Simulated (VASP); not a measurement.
# Vacuum levels of a slab or layer in VASP: time against cutoff ENCUT (eV)

VASP 6.6.1. In each row only this setting changes. Both runs of a row used the same kind of processor and as many cores (4) on a shared host; rows can differ in both.

| Material | Functional | Atoms | Cutoff ENCUT (eV), loosest | Time (s) | Cutoff ENCUT (eV), tightest | Time (s) | Ratio |
|---|---|---|---|---|---|---|---|
| ZnSe (sheet) | PBEsol | 4 | 280 | 8.8 | 500 | 20 | 2.3 |
| WS₂ (sheet) | r2SCAN | 3 | 260 | 14 | 470 | 26 | 1.8 |
| P (sheet) | PBEsol | 4 | 260 | 11 | 460 | 29 | 2.6 |
| InP (slab) | PBE | 4 | 200 | 12 | 460 | 30 | 2.5 |
| HgSe (slab) | PBE | 4 | 190 | 9.2 | 420 | 30 | 3.2 |
| MgSe (slab) | RPBE | 4 | 210 | 13 | 380 | 32 | 2.5 |
| GaAs (slab) | PBE | 4 | 230 | 10 | 525 | 41 | 3.9 |
| GaN (slab) | LDA | 8 | 320 | 16 | 725 | 66 | 4.1 |
| AlN (slab) | PBEsol | 8 | 320 | 17 | 725 | 73 | 4.3 |

The tightest run takes 1.8 to 4.3 times as long as the loosest, 2.6 times in the median. These times include fixed costs, such as the start and steps that the setting doesn't touch.

Hardware for the timed runs behind this: 4 MPI ranks of Intel Xeon Platinum 8259CL (Skylake/Cascade Lake). The machines were shared with other jobs.
